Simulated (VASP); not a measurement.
Sr3SnO:

```xyz
5
Lattice="5.1200 0.0000 0.0000 0.0000 5.1200 0.0000 0.0000 0.0000 5.1200" Properties=species:S:1:pos:R:3 pbc="T T T"
Sn    0.0000    0.0000    0.0000
Sr    2.5600    2.5600    0.0000
Sr    2.5600    0.0000    2.5600
Sr    0.0000    2.5600    2.5600
O     2.5600    2.5600    2.5600
```

- Program: VASP 6.6.1
- Task: relaxation of cell and atoms
- Functional: BLYP
- Potentials or basis: VASP PAW PBE potentials, release 64 (Sn_d, Sr_sv, O)
- Cutoff: 600 eV
- k mesh: 5 × 5 × 5
- Occupations: fermi-dirac, width 0.05 eV
- Spin: no spin polarisation

At the start: pressure 3.4 GPa; volume 26.84 Å³/atom.

Task: How do energy, volume and symmetry change on relaxing?

Result: Over 3 steps the energy falls by 19.6 meV/atom and the volume is 28.80 Å³/atom (+7.3 %); space group Pm-3m (No. 221, to 0.05 Å).

The path:
```
step  energy change (eV)  largest force (eV/Å)  pressure (GPa)  volume (Å³)
   1              0.0000                0.0000            3.41       134.22
   2             -0.0960                0.0000           -0.44       145.61
   3             -0.0982                0.0000            0.00       144.01
```

Final structure:
```
CELL_PARAMETERS angstrom
5.24163 0.00000 0.00000
0.00000 5.24163 0.00000
0.00000 0.00000 5.24163
ATOMIC_POSITIONS crystal
Sn 0.00000 0.00000 0.00000
Sr 0.50000 0.50000 0.00000
Sr 0.50000 0.00000 0.50000
Sr 0.00000 0.50000 0.50000
O 0.50000 0.50000 0.50000
```

Caveat: the PAW data sets were made with another functional, which shifts forces and pressure a little.

Cost: the BLYP cell relaxation behind this (5 atoms in its input) took 2.9 min (wall time) on one MPI rank of AMD EPYC 9R45 (Zen 5). Command: `mpirun -np 1 vasp_std > vasp.out`. The host was shared with other jobs.
